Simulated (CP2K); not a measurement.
# GaAs (F-43m) in CP2K: settings compared

One crystal, GaAs, is run at these levels: PBEsol, PBE; tasks: single point, elastic constants, band structure.

Program: CP2K 2026.2. These are calculated values, not measurements. Logs are shortened: lines on timing, memory, paths and dates and some standing lists are left out, and cuts for length are marked.

**Experimental background.**

From “Evidence of valence band perturbations in GaAsN/GaAs(001): A combined variable-angle spectroscopic ellipsometry and modulated photoreflectance investigation”, 2008, arxiv:0805.2212, for a bulk crystal of GaAs at 300 K: band gap 1.412 ± 0.01 eV (direct).

The results are compared with them further down.

## (1) The structure

Symmetry: F-43m, No. 216, cubic system. The conventional cell has a = 5.654 Å, b = 5.654 Å, c = 5.654 Å, α = 90.00°, β = 90.00°, γ = 90.00°. As (site symmetry -43m) is surrounded by 4 Ga at 2.45 Å. Around Ga (site symmetry -43m) lie 4 As at 2.45 Å.

## (2) Single point, PBEsol, 22.70 Å³/atom (strain 1 of 0.005)

The input, gaas_elastic.inp:

```
&GLOBAL
  PROJECT gaas_elastic
  RUN_TYPE ENERGY_FORCE
  PRINT_LEVEL LOW
&END GLOBAL
&FORCE_EVAL
  METHOD QS
  STRESS_TENSOR ANALYTICAL
  &DFT
    BASIS_SET_FILE_NAME BASIS_MOLOPT_UZH
    POTENTIAL_FILE_NAME POTENTIAL_UZH
    &MGRID
      CUTOFF 450
      REL_CUTOFF 60
      NGRIDS 5
    &END MGRID
    &QS
      METHOD GPW
      EPS_DEFAULT 1.0E-10
    &END QS
    &KPOINTS
      SCHEME MONKHORST-PACK 6 6 6
      GAMMA_CENTERED T
      SYMMETRY T
      SYMMETRY_BACKEND SPGLIB
    &END KPOINTS
    &SCF
      SCF_GUESS ATOMIC
      EPS_SCF 1.0E-6
      MAX_SCF 100
      ADDED_MOS 10
      CHOLESKY OFF
      EPS_EIGVAL 1.0E-7
      &DIAGONALIZATION ON
        ALGORITHM STANDARD
      &END DIAGONALIZATION
      &MIXING ON
        METHOD BROYDEN_MIXING
        ALPHA 0.4
        BETA 1.5
        NBUFFER 8
      &END MIXING
      &SMEAR ON
        METHOD FERMI_DIRAC
        ELECTRONIC_TEMPERATURE [K] 580.226
      &END SMEAR
    &END SCF
    &XC
      &XC_FUNCTIONAL
        &GGA_X_PBE_SOL
        &END GGA_X_PBE_SOL
        &GGA_C_PBE_SOL
        &END GGA_C_PBE_SOL
      &END XC_FUNCTIONAL
    &END XC
    &PRINT
      &KPOINTS ON
      &END KPOINTS
      &MULLIKEN ON
      &END MULLIKEN
      &MO ON
        ENERGIES T
        OCCUPATION_NUMBERS T
        &EACH
          QS_SCF 0
        &END EACH
        ADD_LAST NUMERIC
      &END MO
    &END PRINT
  &END DFT
  &SUBSYS
    &CELL
      A 4.0177584568 0.0000000000 0.0000000000
      B 2.0088792284 3.4621700397 0.0000000000
      C 2.0088792284 1.1540566799 3.2641652169
      PERIODIC XYZ
    &END CELL
    &COORD
      SCALED
      As  0.7500000000 0.7500000000 0.7500000000
      Ga  0.0000000000 0.0000000000 0.0000000000
    &END COORD
    &KIND As
      BASIS_SET TZVP-MOLOPT-PBE-GTH-q5
      POTENTIAL GTH-PBE-q5
    &END KIND
    &KIND Ga
      BASIS_SET TZVP-MOLOPT-PBE-GTH-q13
      POTENTIAL GTH-PBE-q13
    &END KIND
    &PRINT
      &ATOMIC_COORDINATES ON
      &END ATOMIC_COORDINATES
      &CELL ON
      &END CELL
    &END PRINT
  &END SUBSYS
  &PRINT
    &FORCES ON
    &END FORCES
    &STRESS_TENSOR ON
    &END STRESS_TENSOR
  &END PRINT
&END FORCE_EVAL
```

Potentials or basis: POTENTIAL_UZH As GTH-PBE-q5, Ga GTH-PBE-q13; TZVP-MOLOPT-PBE-GTH basis.

Run with:

```
> OMP_NUM_THREADS=1 cp2k.psmp -i gaas_elastic.inp -o gaas_elastic.out
```

gaas_elastic.out:

```text

 CP2K| version string:                                       CP2K version 2026.2
 CP2K| Input file name                                          gaas_elastic.inp

 GLOBAL| Force Environment number                                              1
 GLOBAL| Basis set file name                                    BASIS_MOLOPT_UZH
 GLOBAL| Potential file name                                       POTENTIAL_UZH
 GLOBAL| MM Potential file name                                     MM_POTENTIAL
 GLOBAL| Coordinate file name                                      __STD_INPUT__
 GLOBAL| Method name                                                        CP2K
 GLOBAL| Project name                                               gaas_elastic
 GLOBAL| Run type                                                   ENERGY_FORCE
 GLOBAL| FFT library                                                       FFTW3
[... 6 lines left out ...]
 GLOBAL| Total number of message passing processes                             1
 GLOBAL| Number of threads for this process                                    1
 GLOBAL| CPU model name                          AMD EPYC 7R43 64-Core Processor

 CELL| Volume [angstrom^3]:                                            45.405070
 CELL| Vector a [angstrom]:       4.018     0.000     0.000   |a| =     4.017758
 CELL| Vector b [angstrom]:       2.009     3.462     0.000   |b| =     4.002776
 CELL| Vector c [angstrom]:       2.009     1.154     3.264   |c| =     4.002776
 CELL| Angle (b,c), alpha [degree]:                                    59.917267
 CELL| Angle (a,c), beta  [degree]:                                    59.876106
 CELL| Angle (a,b), gamma [degree]:                                    59.876106
 CELL| Numerically orthorhombic:                                              NO
 CELL| Periodicity                                                           XYZ

 CELL_REF| Volume [angstrom^3]:                                        45.405070
 CELL_REF| Vector a [angstrom     4.018     0.000     0.000   |a| =     4.017758
 CELL_REF| Vector b [angstrom     2.009     3.462     0.000   |b| =     4.002776
 CELL_REF| Vector c [angstrom     2.009     1.154     3.264   |c| =     4.002776
 CELL_REF| Angle (b,c), alpha [degree]:                                59.917267
 CELL_REF| Angle (a,c), beta  [degree]:                                59.876106
 CELL_REF| Angle (a,b), gamma [degree]:                                59.876106
 CELL_REF| Numerically orthorhombic:                                          NO
 CELL_REF| Periodicity                                                       XYZ
[... 10 lines left out ...]

  Total number of            - Atomic kinds:                                   2
                             - Atoms:                                          2
                             - Shell sets:                                     2
                             - Shells:                                        17
                             - Primitive Cartesian functions:                 10
                             - Cartesian basis functions:                     58
                             - Spherical basis functions:                     51

[... 103 lines left out ...]
     3 Broy./Diag. 0.40E+00    3.0     0.07070502       -80.7354210696  1.42E-01
     4 Broy./Diag. 0.40E+00    3.0     0.01204363       -80.7048303972  3.06E-02
     5 Broy./Diag. 0.40E+00    3.1     0.00402180       -80.7394616906 -3.46E-02
     6 Broy./Diag. 0.40E+00    3.0     0.00503225       -80.7484914167 -9.03E-03
     7 Broy./Diag. 0.40E+00    3.0     0.00094684       -80.7507967940 -2.31E-03
     8 Broy./Diag. 0.40E+00    3.0     0.00028410       -80.7529727468 -2.18E-03
     9 Broy./Diag. 0.40E+00    2.9     0.00008484       -80.7537041167 -7.31E-04
    10 Broy./Diag. 0.40E+00    2.9     0.00000473       -80.7537578906 -5.38E-05
    11 Broy./Diag. 0.40E+00    2.9     0.00004297       -80.7537443336  1.36E-05
    12 Broy./Diag. 0.40E+00    2.9     0.00000335       -80.7537291088  1.52E-05
    13 Broy./Diag. 0.40E+00    2.9     0.00000144       -80.7537216253  7.48E-06
    14 Broy./Diag. 0.40E+00    2.9     0.00000043       -80.7537202227  1.40E-06

  *** SCF run converged in    14 steps ***

  Electronic density on regular grids:        -17.9999999659        0.0000000341
  Core density on regular grids:               17.9999999978       -0.0000000022
  Total charge density on r-space grids:        0.0000000319
  Total charge density g-space grids:           0.0000000319

  Overlap energy of the core charge distribution:               0.00000000509542
  Self energy of the core charge distribution:               -110.84104255844619
  Core Hamiltonian energy:                                     32.24849897783196
  Hartree energy:                                               9.44580609210823
  Exchange-correlation energy:                                -11.60697423687391
  Electronic entropic energy:                                  -0.00000850241492
  Fermi energy:                                                 0.16264604203385

  Total energy:                                               -80.75372022265414
  Total energy (extrapolated to T->0):                        -80.75371597144668

 MO| EIGENVALUES AND OCCUPATION NUMBERS FOR K POINT 1
 MO|
 MO|  Index      Eigenvalue [a.u.]        Eigenvalue [eV]             Occupation
 MO|      1              -0.388045             -10.559245               2.000000
 MO|      2              -0.385200             -10.481825               2.000000
 MO|      3              -0.385160             -10.480727               2.000000
 MO|      4              -0.382742             -10.414939               2.000000
 MO|      5              -0.382731             -10.414650               2.000000
 MO|      6              -0.271343              -7.383625               2.000000
[... 345 lines left out ...]
 MO|     18               0.749871              20.405032               0.000000
 MO|     19               0.812885              22.119721               0.000000
 MO| Sum:                                                              18.000000
 MO| E(Fermi):            0.162646 a.u.          4.425824 eV

 [... the levels of further k-points ...]

 !-----------------------------------------------------------------------------!
                     Mulliken Population Analysis

 #  Atom  Element  Kind  Atomic population                           Net charge
       1     As       1          4.603403                              0.396597
       2     Ga       2         13.396597                             -0.396597
 # Total charge                             18.000000                 -0.000000

 !-----------------------------------------------------------------------------!

 ENERGY| Total FORCE_EVAL ( QS ) energy [hartree]            -80.753719477592796

 FORCES| Atomic forces [hartree/bohr]
 FORCES|   Atom     x               y               z               |f|
 FORCES|      1 -3.18701644E-05  5.91389692E-04  4.18179129E-04   7.25004317E-04
 FORCES|      2 -3.12448896E-05 -6.47889478E-04 -4.58133876E-04   7.94118170E-04
 FORCES| Sum    -6.31150540E-05 -5.64997857E-05 -3.99547468E-05
 FORCES| Total atomic force                                       9.36595837E-05

 STRESS| Analytical stress tensor [bar]
 STRESS|                        x                   y                   z
 STRESS|      x        9.01549393205E+03   1.50014434202E+02   1.06335169727E+02
 STRESS|      y        1.50014434202E+02   1.48064515247E+04  -1.01343908763E+03
 STRESS|      z        1.06335169727E+02  -1.01343908763E+03   1.55231302738E+04
 STRESS| 1/3 Trace                                             1.31150252435E+04
 STRESS| Determinant                                           2.06233491558E+12

 STRESS| Eigenvectors and eigenvalues of the analytical stress tensor [bar]
 STRESS|                        1                   2                   3
 STRESS| Eigenvalues   9.00883947114E+03   1.40965193602E+04   1.62397168992E+04
 STRESS|      x           0.999345808254      0.036165655555      0.000029716957
 STRESS|      y          -0.029512358111      0.815973264712     -0.577335822546
 STRESS|      z          -0.020903976740      0.576957257198      0.816506795515
```

It took 50 s on 1 thread of AMD EPYC 7R43 (Zen 3), shared host; peak memory 0.34 GiB.

What came out:

| Item | Value |
| --- | --- |
| Free energy | -2197.4205 eV |
| Pressure | 1.3 GPa |
| Largest force | 0.041 eV/Å |
| Band gap on the k mesh | 0.33 eV, direct |
| Mulliken charges | As +0.40; Ga -0.40 e |

Caveat: Mulliken charges move with the basis; the potentials were made for another functional, which shifts forces and pressure; the basis of atomic orbitals isn't converged, which shifts pressures, moduli and gaps.

## (3) Single point, PBEsol, 22.48 Å³/atom (strain 1 of -0.005)

Changes to gaas_elastic.inp since step 2:

```diff
@@ -11,2 +11,3 @@
     POTENTIAL_FILE_NAME POTENTIAL_UZH
+    WFN_RESTART_FILE_NAME previous-RESTART.kp
     &MGRID
@@ -27,3 +28,3 @@
     &SCF
-      SCF_GUESS ATOMIC
+      SCF_GUESS RESTART
       EPS_SCF 1.0E-6
@@ -72,5 +73,5 @@
     &CELL
-      A 4.0177584568 0.0000000000 0.0000000000
-      B 2.0088792284 3.4621700397 0.0000000000
-      C 2.0088792284 1.1540566799 3.2641652169
+      A 3.9777807608 0.0000000000 0.0000000000
+      B 1.9888903804 3.4621700397 0.0000000000
+      C 1.9888903804 1.1540566799 3.2641652169
       PERIODIC XYZ
```

Potentials or basis: POTENTIAL_UZH As GTH-PBE-q5, Ga GTH-PBE-q13; TZVP-MOLOPT-PBE-GTH basis.

Run with:

```
> OMP_NUM_THREADS=1 cp2k.psmp -i gaas_elastic.inp -o gaas_elastic.out
```

Wall time 41 s (1 thread of AMD EPYC 7R43 (Zen 3), shared host); peak memory 0.35 GiB.

It converged, with:

| Property | Result |
| --- | --- |
| Free energy | -2197.4157 eV |
| Pressure | 2.1 GPa |
| Largest force | 0.042 eV/Å |
| Band gap on the k mesh | 0.40 eV, direct |
| Mulliken charges | As +0.41; Ga -0.41 e |

Caveat: Mulliken charges move with the basis; the potentials were made for another functional, which shifts forces and pressure; the basis of atomic orbitals isn't converged, which shifts pressures, moduli and gaps.

## (4) Single point, PBEsol, 22.70 Å³/atom (strain 2 of 0.005)

Changes to gaas_elastic.inp since step 3:

```diff
@@ -73,5 +73,5 @@
     &CELL
-      A 3.9777807608 0.0000000000 0.0000000000
-      B 1.9888903804 3.4621700397 0.0000000000
-      C 1.9888903804 1.1540566799 3.2641652169
+      A 3.9977696088 0.0000000000 0.0000000000
+      B 1.9988848044 3.4794808899 0.0000000000
+      C 1.9988848044 1.1598269633 3.2641652169
       PERIODIC XYZ
```

Run with:

```
> OMP_NUM_THREADS=1 cp2k.psmp -i gaas_elastic.inp -o gaas_elastic.out
```

Run time: 38 s. Hardware: 1 thread of AMD EPYC 7R43 (Zen 3), shared host; peak memory 0.35 GiB.

The run converged. Its results:

* Free energy: -2197.4204 eV
* Pressure: 1.3 GPa
* Largest force: 0.039 eV/Å
* Band gap on the k mesh: 0.33 eV, direct
* Mulliken charges: As +0.40; Ga -0.40 e

Caveat: Mulliken charges move with the basis; the potentials were made for another functional, which shifts forces and pressure; the basis of atomic orbitals isn't converged, which shifts pressures, moduli and gaps.

## (5) Single point, PBEsol, 22.48 Å³/atom (strain 2 of -0.005)

Changes to gaas_elastic.inp since step 4:

```diff
@@ -74,4 +74,4 @@
       A 3.9977696088 0.0000000000 0.0000000000
-      B 1.9988848044 3.4794808899 0.0000000000
-      C 1.9988848044 1.1598269633 3.2641652169
+      B 1.9988848044 3.4448591895 0.0000000000
+      C 1.9988848044 1.1482863965 3.2641652169
       PERIODIC XYZ
```

Run with:

```
> OMP_NUM_THREADS=1 cp2k.psmp -i gaas_elastic.inp -o gaas_elastic.out
```

Run time: 41 s. Hardware: 1 thread of AMD EPYC 7R43 (Zen 3), shared host; peak memory 0.35 GiB.

Results (log left out):

```
Free energy            : -2197.4157 eV
Pressure               : 2.1 GPa
Largest force          : 0.042 eV/Å
Band gap on the k mesh : 0.40 eV, direct
Mulliken charges       : As +0.41; Ga -0.41 e
```

Caveat: Mulliken charges move with the basis; the potentials were made for another functional, which shifts forces and pressure; the basis of atomic orbitals isn't converged, which shifts pressures, moduli and gaps.

## (6) Single point, PBEsol, 22.70 Å³/atom (strain 3 of 0.005)

Changes to gaas_elastic.inp since step 5:

```diff
@@ -74,4 +74,4 @@
       A 3.9977696088 0.0000000000 0.0000000000
-      B 1.9988848044 3.4448591895 0.0000000000
-      C 1.9988848044 1.1482863965 3.2641652169
+      B 1.9988848044 3.4621700397 0.0000000000
+      C 1.9988848044 1.1540566799 3.2804860430
       PERIODIC XYZ
```

Potentials or basis: POTENTIAL_UZH As GTH-PBE-q5, Ga GTH-PBE-q13; TZVP-MOLOPT-PBE-GTH basis.

Run with:

```
> OMP_NUM_THREADS=1 cp2k.psmp -i gaas_elastic.inp -o gaas_elastic.out
```

Wall time 37 s (1 thread of AMD EPYC 7R43 (Zen 3), shared host); peak memory 0.34 GiB.

It converged, with:

- Free energy: -2197.4204 eV
- Pressure: 1.3 GPa
- Largest force: 0.045 eV/Å
- Band gap on the k mesh: 0.33 eV, direct
- Mulliken charges: As +0.40; Ga -0.40 e

Caveat: Mulliken charges move with the basis; the potentials were made for another functional, which shifts forces and pressure; the basis of atomic orbitals isn't converged, which shifts pressures, moduli and gaps.

## (7) Single point, PBEsol, 22.48 Å³/atom (strain 3 of -0.005)

Changes to gaas_elastic.inp since step 6:

```diff
@@ -75,3 +75,3 @@
       B 1.9988848044 3.4621700397 0.0000000000
-      C 1.9988848044 1.1540566799 3.2804860430
+      C 1.9988848044 1.1540566799 3.2478443908
       PERIODIC XYZ
```

Run with:

```
> OMP_NUM_THREADS=1 cp2k.psmp -i gaas_elastic.inp -o gaas_elastic.out
```

Run time: 39 s. Hardware: 1 thread of AMD EPYC 7R43 (Zen 3), shared host; peak memory 0.34 GiB.

The run converged. Its results:

| Property | Result |
| --- | --- |
| Free energy | -2197.4157 eV |
| Pressure | 2.1 GPa |
| Largest force | 0.050 eV/Å |
| Band gap on the k mesh | 0.40 eV, direct |
| Mulliken charges | As +0.41; Ga -0.41 e |

Caveat: Mulliken charges move with the basis; the potentials were made for another functional, which shifts forces and pressure; the basis of atomic orbitals isn't converged, which shifts pressures, moduli and gaps.

## (8) Single point, PBEsol, 22.59 Å³/atom (strain 4 of 0.005)

Changes to gaas_elastic.inp since step 7:

```diff
@@ -74,4 +74,4 @@
       A 3.9977696088 0.0000000000 0.0000000000
-      B 1.9988848044 3.4621700397 0.0000000000
-      C 1.9988848044 1.1540566799 3.2478443908
+      B 1.9988848044 3.4621808590 0.0000000000
+      C 1.9988848044 1.1703810614 3.2641346155
       PERIODIC XYZ
```

Run with:

```
> OMP_NUM_THREADS=1 cp2k.psmp -i gaas_elastic.inp -o gaas_elastic.out
```

It took 43 s on 1 thread of AMD EPYC 7R43 (Zen 3), shared host; peak memory 0.35 GiB.

Results (log left out):

| Property | Result |
| --- | --- |
| Free energy | -2197.4185 eV |
| Pressure | 1.7 GPa |
| Largest force | 0.024 eV/Å |
| Band gap on the k mesh | 0.36 eV, direct |
| Mulliken charges | As +0.40; Ga -0.40 e |

Caveat: Mulliken charges move with the basis; the potentials were made for another functional, which shifts forces and pressure; the basis of atomic orbitals isn't converged, which shifts pressures, moduli and gaps.

## (9) Single point, PBEsol, 22.59 Å³/atom (strain 4 of -0.005)

Changes to gaas_elastic.inp since step 8:

```diff
@@ -75,3 +75,3 @@
       B 1.9988848044 3.4621808590 0.0000000000
-      C 1.9988848044 1.1703810614 3.2641346155
+      C 1.9988848044 1.1377395113 3.2641346155
       PERIODIC XYZ
```

Potentials or basis: POTENTIAL_UZH As GTH-PBE-q5, Ga GTH-PBE-q13; TZVP-MOLOPT-PBE-GTH basis.

Run with:

```
> OMP_NUM_THREADS=1 cp2k.psmp -i gaas_elastic.inp -o gaas_elastic.out
```

Run time: 39 s. Hardware: 1 thread of AMD EPYC 7R43 (Zen 3), shared host; peak memory 0.35 GiB.

Results (log left out):

- Free energy: -2197.4185 eV
- Pressure: 1.7 GPa
- Largest force: 0.024 eV/Å
- Band gap on the k mesh: 0.36 eV, direct
- Mulliken charges: As +0.40; Ga -0.40 e

Caveat: Mulliken charges move with the basis; the potentials were made for another functional, which shifts forces and pressure; the basis of atomic orbitals isn't converged, which shifts pressures, moduli and gaps.

## (10) Single point, PBEsol, 22.59 Å³/atom (strain 5 of 0.005)

Changes to gaas_elastic.inp since step 9:

```diff
@@ -73,5 +73,5 @@
     &CELL
-      A 3.9977696088 0.0000000000 0.0000000000
-      B 1.9988848044 3.4621808590 0.0000000000
-      C 1.9988848044 1.1377395113 3.2641346155
+      A 3.9977821018 0.0000000000 0.0000000000
+      B 1.9988910509 3.4621700397 0.0000000000
+      C 2.0152118259 1.1540566799 3.2641346155
       PERIODIC XYZ
```

Run with:

```
> OMP_NUM_THREADS=1 cp2k.psmp -i gaas_elastic.inp -o gaas_elastic.out
```

Run time: 43 s. Hardware: 1 thread of AMD EPYC 7R43 (Zen 3), shared host; peak memory 0.36 GiB.

The run converged. Its results:

| Quantity | Value |
| --- | --- |
| Free energy | -2197.4185 eV |
| Pressure | 1.7 GPa |
| Largest force | 0.025 eV/Å |
| Band gap on the k mesh | 0.36 eV, direct |
| Mulliken charges | As +0.40; Ga -0.40 e |

Caveat: Mulliken charges move with the basis; the potentials were made for another functional, which shifts forces and pressure; the basis of atomic orbitals isn't converged, which shifts pressures, moduli and gaps.

## (11) Single point, PBEsol, 22.59 Å³/atom (strain 5 of -0.005)

Changes to gaas_elastic.inp since step 10:

```diff
@@ -75,3 +75,3 @@
       B 1.9988910509 3.4621700397 0.0000000000
-      C 2.0152118259 1.1540566799 3.2641346155
+      C 1.9825702759 1.1540566799 3.2641346155
       PERIODIC XYZ
```

Run with:

```
> OMP_NUM_THREADS=1 cp2k.psmp -i gaas_elastic.inp -o gaas_elastic.out
```

It took 40 s on 1 thread of AMD EPYC 7R43 (Zen 3), shared host; peak memory 0.36 GiB.

Results (log left out):

```
Free energy            : -2197.4185 eV
Pressure               : 1.7 GPa
Largest force          : 0.024 eV/Å
Band gap on the k mesh : 0.36 eV, direct
Mulliken charges       : As +0.40; Ga -0.40 e
```

Caveat: Mulliken charges move with the basis; the potentials were made for another functional, which shifts forces and pressure; the basis of atomic orbitals isn't converged, which shifts pressures, moduli and gaps.

[end of part 1 of 2]
